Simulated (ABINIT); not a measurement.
# ZrC (Fm-3m) in ABINIT: further runs

The runs below take ZrC through band structure, equation of state, with AM05, rPW86PBE, BP86+D3(BJ), PBE, SOGGA.

Everything below comes from runs of ABINIT 10.8.3 (patched build). Logs are shortened: lines on timing, memory, paths and dates and some standing lists are left out, and cuts for length are marked. The log counts tension as positive stress, the text compression.

### Step 1. The structure

It takes space group Fm-3m (No. 225, cubic). The conventional cell has a = 4.730 Å, b = 4.730 Å, c = 4.730 Å, α = 90.00°, β = 90.00°, γ = 90.00°. Zr (site symmetry m-3m) is surrounded by 6 C at 2.37 Å. C (site symmetry m-3m) has 6 Zr at 2.37 Å as nearest neighbours.

### Step 2. Band structure, AM05, spin-orbit coupling, no magnetisation

run.abi

```
# Datasets: ground state, then fixed potential
ndtset 2

# Pseudopotentials
pp_dirpath "./"
pseudos "Zr.GGA_PBE-JTH.xml, C.GGA_PBE-JTH.xml"

# Structure
acell 3*1.0
rprim
     0.0000000000     4.4692022847     4.4692022847
     4.4692022847     0.0000000000     4.4692022847
     4.4692022847     4.4692022847     0.0000000000
ntypat 2
znucl 40 6
natom 2
typat 1 2
xcart
     2.3650000000     2.3650000000     2.3650000000
     0.0000000000     0.0000000000     0.0000000000 Angstrom

# Plane-wave basis
ecut 20.0
pawecutdg 40.0

# Exchange and correlation
ixc -120135

# Bands and occupations
occopt 3
tsmear 0.00183747

# Spin
nspinor 2
nspden 1
pawspnorb 1

# SCF cycle
nstep 100

# Output
iomode 3
prtwf 0
prteig 0
prtebands 0
prtden1 1

# Dataset 1
kptopt1 4
ngkpt1 10 10 10
nshiftk1 1
shiftk1 0.0 0.0 0.0
nband1 24
tolvrs1 1.0e-9

# Dataset 2: bands along G-X-W-K-G-L-U-W-L-K
iscf2 -2
getden2 1
nband2 32
nbdbuf2 2
tolwfr2 1.0e-12
kptopt2 -9
ndivsm2 8
prteig2 1
prtvol2 -3
kptbounds2
     0.0000000000     0.0000000000     0.0000000000
     0.5000000000     0.0000000000     0.5000000000
     0.5000000000     0.2500000000     0.7500000000
     0.3750000000     0.3750000000     0.7500000000
     0.0000000000     0.0000000000     0.0000000000
     0.5000000000     0.5000000000     0.5000000000
     0.6250000000     0.2500000000     0.6250000000
     0.5000000000     0.2500000000     0.7500000000
     0.5000000000     0.5000000000     0.5000000000
     0.3750000000     0.3750000000     0.7500000000
```

Potentials or basis: JTH PAW PBE v2.0.

Run with:

```bash
> abinit run.abi > log 2>&1
```

run.abo:

```text
.Version 10.8.3 of ABINIT
 DATASET    1 : space group F4 3 2 (#209); Bravais cF (face-center cubic)
================================================================================
 Values of the parameters that define the memory need for DATASET  1.
     intxc =       0    ionmov =       0      iscf =      17    lmnmax =      18
     lnmax =       6     mgfft =      27  mpssoang =       3    mqgrid =    3001
     natom =       2  nloc_mem =       2    nspden =       1   nspinor =       2
    nsppol =       1      nsym =      24    n1xccc =       1    ntypat =       2
    occopt =       3   xclevel =       2
       mpw =         779          nfft =       19683          nkpt =          55
 PAW method is used; the additional fine FFT grid is defined by:
   mgfftf=        36    nfftf =     46656
================================================================================
================================================================================

 DATASET    2 : space group F4 3 2 (#209); Bravais cF (face-center cubic)
================================================================================
 Values of the parameters that define the memory need for DATASET  2.
     intxc =       0    ionmov =       0      iscf =      -2    lmnmax =      18
     lnmax =       6     mgfft =      27  mpssoang =       3    mqgrid =    3001
     natom =       2  nloc_mem =       2    nspden =       1   nspinor =       2
    nsppol =       1      nsym =      24    n1xccc =       1    ntypat =       2
    occopt =       3   xclevel =       2
       mpw =         778          nfft =       19683          nkpt =         139
 PAW method is used; the additional fine FFT grid is defined by:
   mgfftf=        36    nfftf =     46656
================================================================================
================================================================================

--------------------------------------------------------------------------------
------------- Echo of variables that govern the present computation ------------
--------------------------------------------------------------------------------
 -outvars: echo values of preprocessed input variables --------
            acell      1.0000000000E+00  1.0000000000E+00  1.0000000000E+00 Bohr
              amu      9.12240000E+01  1.20110000E+01
             ecut      2.00000000E+01 Hartree
           getden1          0
           getden2          1
             iscf1         17
             iscf2         -2
              ixc     -120135
           jdtset        1    2
           kptopt1          4
           kptopt2         -9
         kptrlatt       10    0    0      0   10    0      0    0   10
          kptrlen1     6.32040648E+01
          kptrlen2     3.00000000E+01
            natom           2
            nband1         24
            nband2         32
           nbdbuf1          0
           nbdbuf2          2
           ndtset           2
           ndivsm1          0
           ndivsm2          8
            ngfft          27      27      27
          ngfftdg          36      36      36
             nkpt1         55
             nkpt2        139
          nspinor           2
            nstep         100
             nsym          24
           ntypat           2
           occopt           3
        pawcpxocc           2
        pawecutdg      4.00000000E+01 Hartree
        pawspnorb           1
         pawxcdev           0
        prtebands           0
           prteig1          0
           prteig2          1
[... 253 lines left out ...]

 getcut: wavevector=  0.0000  0.0000  0.0000  ngfft=  36  36  36
         ecut(hartree)=     40.000   => boxcut(ratio)=   2.00061
--------------------------------------------------------------------------------

================================================================================
 Non-SCF case, kpt    1 (  0.00000  0.00000  0.00000), residuals and eigenvalues=
  2.64E-13  4.17E-13  5.52E-13  3.30E-13  5.69E-13  5.35E-13  6.73E-13  4.90E-13
  5.82E-13  8.55E-13  1.89E-13  2.72E-13  1.98E-13  5.07E-13  1.14E-13  4.02E-13
  1.97E-13  2.24E-13  1.30E-13  2.24E-13  3.44E-13  8.57E-13  1.54E-13  4.09E-13
  3.08E-13  7.86E-13  2.91E-13  8.25E-13  4.64E-13  3.12E-13  3.67E-05  9.70E-05
 -1.3508E+00 -1.3508E+00 -5.7734E-01 -5.7734E-01 -5.1296E-01 -5.1296E-01
 -5.1296E-01 -5.1296E-01  2.5498E-03  2.5498E-03  4.4779E-01  4.4779E-01
  4.4996E-01  4.4996E-01  4.4996E-01  4.4996E-01  4.5221E-01  4.5221E-01
  4.5221E-01  4.5221E-01  4.5487E-01  4.5487E-01  5.1551E-01  5.1551E-01
  5.1551E-01  5.1551E-01  6.7429E-01  6.7429E-01  7.9190E-01  7.9190E-01
  1.2253E+00  1.2263E+00
[... 1504 lines left out ...]
  5.8645E-01  5.8645E-01  6.0692E-01  6.0692E-01  6.8268E-01  6.8268E-01
  6.9027E-01  6.9027E-01  8.4632E-01  8.4632E-01  8.6228E-01  8.6228E-01
  9.2212E-01  9.2212E-01
 Non-SCF case, kpt  139 (  0.37500  0.37500  0.75000), residuals and eigenvalues=
  3.08E-13  6.37E-13  2.91E-13  3.70E-13  3.15E-13  5.70E-13  2.52E-13  5.86E-13
  1.88E-13  3.27E-13  2.46E-13  6.40E-13  2.06E-13  4.45E-13  1.90E-13  3.68E-13
  1.55E-13  3.72E-13  2.06E-13  7.05E-13  1.60E-13  1.95E-13  1.47E-13  4.82E-13
  2.93E-13  7.31E-13  3.40E-13  3.52E-13  5.36E-13  3.61E-13  1.68E-10  6.00E-10
 -1.3463E+00 -1.3463E+00 -5.9106E-01 -5.9106E-01 -5.3325E-01 -5.3325E-01
 -5.2436E-01 -5.2436E-01  6.9417E-02  6.9417E-02  3.0242E-01  3.0242E-01
  3.2928E-01  3.2928E-01  3.5772E-01  3.5772E-01  4.6802E-01  4.6802E-01
  5.9005E-01  5.9005E-01  6.0895E-01  6.0895E-01  6.7955E-01  6.7955E-01
  6.8449E-01  6.8449E-01  8.4741E-01  8.4741E-01  8.5592E-01  8.5592E-01
  9.3060E-01  9.3060E-01

--- !ResultsGS
iteration_state: {dtset: 2, }
comment   : Summary of ground state results
lattice_vectors:
- [  0.0000000,   4.4692023,   4.4692023, ]
- [  4.4692023,   0.0000000,   4.4692023, ]
- [  4.4692023,   4.4692023,   0.0000000, ]
lattice_lengths: [   6.32041,    6.32041,    6.32041, ]
lattice_angles: [ 60.000,  60.000,  60.000, ] # degrees, (23, 13, 12)
lattice_volume:   1.7853363E+02
convergence: {deltae:  0.000E+00, res2:  0.000E+00, residm:  9.993E-13, diffor:  0.000E+00, }
etotal    :  -5.32568843E+01
entropy   :   0.00000000E+00
fermie    :   4.14774929E-01
cartesian_stress_tensor: null
pressure_GPa: null
xred      :
- [  5.0000E-01,   5.0000E-01,   5.0000E-01, Zr]
- [  3.4367E-10,   3.4367E-10,   3.4367E-10,  C]
cartesian_forces: null
force_length_stats: {min: null, max: null, mean: null, }
...

 Integrated electronic density in atomic spheres:
 ------------------------------------------------
 Atom  Sphere_radius  Integrated_density
    1        2.22030          9.02521566
    2        1.50737          2.35789888

================================================================================

 ----iterations are completed or convergence reached----

 Mean square residual over all n,k,spin=   45.424E-14; max=  99.931E-14
 reduced coordinates (array xred) for    2 atoms
       0.500000000344      0.500000000344      0.500000000344
       0.000000000344      0.000000000344      0.000000000344

 cartesian coordinates (angstrom) at end:
    1      2.36500000000000     2.36500000000000     2.36500000000000
    2      0.00000000162558     0.00000000162558     0.00000000162558
 length scales=  1.000000000000  1.000000000000  1.000000000000 bohr
              =  0.529177210544  0.529177210544  0.529177210544 angstroms
 Eigenvalues (hartree) for nkpt= 139  k points:
 kpt#   1, nband= 32, wtk=  1.00000, kpt=  0.0000  0.0000  0.0000 (reduced coord)
  -1.35081   -1.35081   -0.57734   -0.57734   -0.51296   -0.51296   -0.51296   -0.51296
   0.00255    0.00255    0.44779    0.44779    0.44996    0.44996    0.44996    0.44996
   0.45221    0.45221    0.45221    0.45221    0.45487    0.45487    0.51551    0.51551
   0.51551    0.51551    0.67429    0.67429    0.79190    0.79190    1.22532    1.22634
 kpt#   2, nband= 32, wtk=  1.00000, kpt=  0.0217  0.0000  0.0217 (reduced coord)
  -1.35078   -1.35078   -0.57741   -0.57741   -0.51308   -0.51308   -0.51301   -0.51301
   0.00307    0.00307    0.44133    0.44133    0.44274    0.44274    0.44302    0.44302
   0.45229    0.45229    0.46010    0.46010    0.46173    0.46173    0.51574    0.51574
   0.52195    0.52195    0.67550    0.67550    0.79336    0.79336    1.21919    1.22373
 kpt#   3, nband= 32, wtk=  1.00000, kpt=  0.0435  0.0000  0.0435 (reduced coord)
  -1.35072   -1.35072   -0.57761   -0.57761   -0.51343   -0.51343   -0.51316   -0.51316
   0.00463    0.00463    0.42771    0.42771    0.43362    0.43362    0.43529    0.43529
   0.45010    0.45010    0.47017    0.47017    0.47172    0.47172    0.51643    0.51643
   0.53643    0.53643    0.67919    0.67919    0.79769    0.79769    1.20273    1.20573
 kpt#   4, nband= 32, wtk=  1.00000, kpt=  0.0652  0.0000  0.0652 (reduced coord)
  -1.35061   -1.35061   -0.57794   -0.57794   -0.51400   -0.51400   -0.51340   -0.51340
[... 664 lines left out ...]
  -1.34637   -1.34637   -0.59087   -0.59087   -0.53321   -0.53321   -0.52378   -0.52378
   0.07545    0.07545    0.28969    0.28969    0.32749    0.32749    0.34798    0.34798
   0.48442    0.48442    0.58323    0.58323    0.60418    0.60418    0.68353    0.68353
   0.70067    0.70067    0.83751    0.83751    0.87146    0.87146    0.91755    0.91755
 kpt# 138, nband= 32, wtk=  1.00000, kpt=  0.3839  0.3839  0.7321 (reduced coord)
  -1.34631   -1.34631   -0.59098   -0.59098   -0.53324   -0.53324   -0.52416   -0.52416
   0.07224    0.07224    0.29654    0.29654    0.32847    0.32847    0.35289    0.35289
   0.47594    0.47594    0.58645    0.58645    0.60692    0.60692    0.68268    0.68268
   0.69027    0.69027    0.84632    0.84632    0.86228    0.86228    0.92212    0.92212
 kpt# 139, nband= 32, wtk=  1.00000, kpt=  0.3750  0.3750  0.7500 (reduced coord)
  -1.34627   -1.34627   -0.59106   -0.59106   -0.53325   -0.53325   -0.52436   -0.52436
   0.06942    0.06942    0.30242    0.30242    0.32928    0.32928    0.35772    0.35772
   0.46802    0.46802    0.59005    0.59005    0.60895    0.60895    0.67955    0.67955
   0.68449    0.68449    0.84741    0.84741    0.85592    0.85592    0.93060    0.93060

== END DATASET(S) ==============================================================
================================================================================

 -outvars: echo values of variables after computation  --------
            acell      1.0000000000E+00  1.0000000000E+00  1.0000000000E+00 Bohr
           etotal1    -5.3256884343E+01
            fcart1    -1.1767363316E-31 -1.1767363316E-31  3.5302089947E-31
                       1.1767363316E-31  1.1767363316E-31 -3.5302089947E-31
            rprim      0.0000000000E+00  4.4692022847E+00  4.4692022847E+00
                       4.4692022847E+00  0.0000000000E+00  4.4692022847E+00
                       4.4692022847E+00  4.4692022847E+00  0.0000000000E+00
           strten1     3.1931697924E-04  3.1931697924E-04  3.1931697924E-04
                       0.0000000000E+00  0.0000000000E+00  0.0000000000E+00
           xangst      2.3650000000E+00  2.3650000000E+00  2.3650000000E+00
                       1.6255822151E-09  1.6255820510E-09  1.6255822151E-09
             xred      5.0000000034E-01  5.0000000034E-01  5.0000000034E-01
                       3.4367485247E-10  3.4367492185E-10  3.4367485247E-10
 Calculation completed.
```

Wall time 3.5 min (1 thread of Arm Neoverse V1, shared host); peak memory 0.2 GiB.

Results:

```yaml
Free_energy: -1449.1937 eV
Pressure: -9.4 GPa
Band_gap_on_the_k_mesh: none (metal or under the smearing width)
Valence_electrons_inside_the_program's_atomic_spheres: Zr 9.03; C 2.36
```

Levels at the corners of the path, in eV from the Fermi level:
```tsv
point	band 13	band 14	band 15	band 16	band 17	band 18	band 19	band 20
Γ	0.96	0.96	0.96	0.96	1.02	1.02	1.02	1.02
X	-1.78	-1.78	-0.02	-0.02	0.10	0.10	4.35	4.35
W	-2.45	-2.45	-2.30	-2.30	3.21	3.21	3.22	3.22
K	-2.33	-2.33	-1.55	-1.55	1.45	1.45	4.77	4.77
Γ	0.96	0.96	0.96	0.96	1.02	1.02	1.02	1.02
L	-2.90	-2.90	-2.88	-2.88	4.39	4.39	4.40	4.40
U	-2.33	-2.33	-1.55	-1.55	1.45	1.45	4.77	4.77
W	-2.45	-2.45	-2.30	-2.30	3.21	3.21	3.22	3.22
L	-2.90	-2.90	-2.88	-2.88	4.39	4.39	4.40	4.40
K	-2.33	-2.33	-1.55	-1.55	1.45	1.45	4.77	4.77
```

Caveat: the PAW data sets were made with another functional, which shifts forces and pressure a little.

### Step 3. Band structure, rPW86PBE, spin-orbit coupling, no magnetisation

run.abi, as its differences from that of step 2:

```diff
@@ -1,5 +1,3 @@
-# Datasets: ground state, then fixed potential
 ndtset 2
 
-# Pseudopotentials
 pp_dirpath "./"
@@ -7,3 +5,2 @@
 
-# Structure
 acell 3*1.0
@@ -18,6 +15,5 @@
 xcart
-     2.3650000000     2.3650000000     2.3650000000
-     0.0000000000     0.0000000000     0.0000000000 Angstrom
+     4.4692022847     4.4692022847     4.4692022847
+     0.0000000000     0.0000000000     0.0000000000
 
-# Plane-wave basis
 ecut 20.0
@@ -25,10 +21,7 @@
 
-# Exchange and correlation
-ixc -120135
+ixc -144130
 
-# Bands and occupations
 occopt 3
-tsmear 0.00183747
+tsmear 0.05 eV
 
-# Spin
 nspinor 2
@@ -37,6 +30,4 @@
 
-# SCF cycle
 nstep 100
 
-# Output
 iomode 3
@@ -45,5 +36,5 @@
 prtebands 0
+enunit 1
 prtden1 1
 
-# Dataset 1
 kptopt1 4
@@ -55,3 +46,2 @@
 
-# Dataset 2: bands along G-X-W-K-G-L-U-W-L-K
 iscf2 -2
@@ -64,3 +54,2 @@
 prteig2 1
-prtvol2 -3
 kptbounds2
```

Potentials or basis: JTH PAW PBE v2.0.

Run with:

```bash
> abinit run.abi > log 2>&1
```

Run time: 3.6 min. Hardware: 1 thread of Arm Neoverse V1, shared host; peak memory 0.2 GiB.

Results (log left out):

```yaml
Free_energy: -1453.2552 eV
Pressure: 4.0 GPa
Band_gap_on_the_k_mesh: none (metal or under the smearing width)
Valence_electrons_inside_the_program's_atomic_spheres: Zr 9.02; C 2.42
```

Levels at the corners of the path, in eV from the Fermi level:
| point | band 12 | band 13 | band 14 | band 15 | band 16 | band 17 | band 18 | band 19 | band 20 | band 21 |
| --- | --- | --- | --- | --- | --- | --- | --- | --- | --- | --- |
| Γ | 0.85 | 0.90 | 0.90 | 0.90 | 0.90 | 1.07 | 1.07 | 1.07 | 1.07 | 1.15 |
| X | -2.05 | -1.64 | -1.64 | -0.03 | -0.03 | 0.08 | 0.08 | 4.32 | 4.32 | 5.41 |
| W | -2.59 | -2.36 | -2.36 | -2.22 | -2.22 | 3.19 | 3.19 | 3.21 | 3.21 | 5.46 |
| K | -2.97 | -2.25 | -2.25 | -1.55 | -1.55 | 1.49 | 1.49 | 4.72 | 4.72 | 5.21 |
| Γ | 0.85 | 0.90 | 0.90 | 0.90 | 0.90 | 1.07 | 1.07 | 1.07 | 1.07 | 1.15 |
| L | -5.16 | -2.88 | -2.88 | -2.86 | -2.86 | 4.34 | 4.34 | 4.35 | 4.35 | 5.15 |
| U | -2.97 | -2.25 | -2.25 | -1.55 | -1.55 | 1.49 | 1.49 | 4.72 | 4.72 | 5.21 |
| W | -2.59 | -2.36 | -2.36 | -2.22 | -2.22 | 3.19 | 3.19 | 3.21 | 3.21 | 5.46 |
| L | -5.16 | -2.88 | -2.88 | -2.86 | -2.86 | 4.34 | 4.34 | 4.35 | 4.35 | 5.15 |
| K | -2.97 | -2.25 | -2.25 | -1.55 | -1.55 | 1.49 | 1.49 | 4.72 | 4.72 | 5.21 |

Caveat: the PAW data sets were made with another functional, which shifts forces and pressure a little.

### Step 4. Equation of state, BP86+D3(BJ)

run.abi

```
# Datasets: one volume each
ndtset 7
getwfk -1
scalecart1 3*0.9795861087
scalecart2 3*0.9864848297
scalecart3 3*0.9932883884
scalecart4 3*1.0000000000
scalecart5 3*1.0066227096
scalecart6 3*1.0131594038
scalecart7 3*1.0196128224

# Pseudopotentials
pp_dirpath "./"
pseudos "Zr.GGA_PBE-JTH.xml, C.GGA_PBE-JTH.xml"

# Structure
acell 3*1.0 Angstrom
rprim
     0.0000000000     2.3650000000     2.3650000000
     2.3650000000     0.0000000000     2.3650000000
     2.3650000000     2.3650000000     0.0000000000
ntypat 2
znucl 40 6
natom 2
typat 1 2
xred
     0.5000000000     0.5000000000     0.5000000000
     0.0000000000     0.0000000000     0.0000000000

# Plane-wave basis
ecut 544.227725 eV
pawecutdg 40.0

# k points
kptopt 1
ngkpt 10 10 10
nshiftk 1
shiftk 0.0 0.0 0.0

# Exchange and correlation
ixc -106132
vdw_xc 7

# Bands and occupations
nband 12
occopt 3
tsmear 0.05 eV

# SCF cycle
nstep 100
tolvrs 1.0e-9

# Output
iomode 3
prtwf 1
prtden 0
prteig 0
prtebands 0
enunit 1
```

Run with:

```bash
> abinit run.abi > log 2>&1
```

Wall time 1.7 min (1 thread of Arm Neoverse V1, shared host); peak memory 0.15 GiB.

The run converged. Its results:

* Equilibrium volume: 12.39 Å³/atom (rough: see the caveat)
* Bulk modulus: 245 GPa (rough)

Energy against volume, from the lowest point:
| volume (Å³/atom) | energy (meV/atom) |
| --- | --- |
| 12.434 | 0.00 |
| 12.699 | 5.42 |
| 12.963 | 18.52 |
| 13.228 | 38.46 |
| 13.493 | 64.50 |
| 13.757 | 96.18 |
| 14.022 | 132.79 |

Caveat: pressures at fixed basis lie under the slope of the energies; the minimum lies near or beyond the end of the volumes run; the PAW data sets were made with another functional, which shifts forces and pressure a little.

(Continued in part 2 of 2.)
